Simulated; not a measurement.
**Could MnPt exist in this structure?**

Plane-wave DFT with scalar-relativistic PAW potentials. The crystal relaxes under PBE to P4/mmm with a = 2.936 Å, c = 3.509 Å, 15.13 Å³/atom. Collinear spin; the largest site moment is 3.88 μB.

```yaml
crystal:
  lattice:
    - [2.93614, 0.00000, 0.00000]
    - [0.00000, 2.93614, 0.00000]
    - [0.00000, 0.00000, 3.50947]
  atoms:
    - { symbol: Mn, position: [0.00000, 0.00000, 0.00000] }
    - { symbol: Pt, position: [0.50000, 0.50000, 0.50000] }
```

**Question.** Test it against the elements, against displacements at the zone centre and against strain.

**Answer.**
- Energy over the elements: -0.314 eV/atom (PBE, standard states in the same functional, gases uncorrected)
- Optical modes at Γ: all 3 real, 172 to 210 cm⁻¹ (PBE, no gap at this level, so no LO-TO term)
- Least eigenvalue of the elastic tensor: 70 GPa (PBE, smearing 0.20 eV on a cell relaxed with it; where the run has no gap this value hangs on mesh and smearing)

It passes all three tests. So it is a local minimum against everything tried and bound against the elements. Modes at other wave vectors, other structures and decomposition into other compounds weren't tested here.

Spin-orbit coupling is left out, which matters for the bands of heavy elements. Only parallel moments were tried here.

Run times: 5 timed runs behind this needed 4.2 s to 5.3 min of wall time each (median 2.1 min), on 1 to 10 threads of various Arm Neoverse and Intel Xeon processors (where recorded). For example: PBE cell relaxation, 2.1 min on one thread; PBE elastic-constant run, 5.3 min on one thread. Each time covers all that its run computed. Some hosts were shared, so the times are rough. The program was a development build.
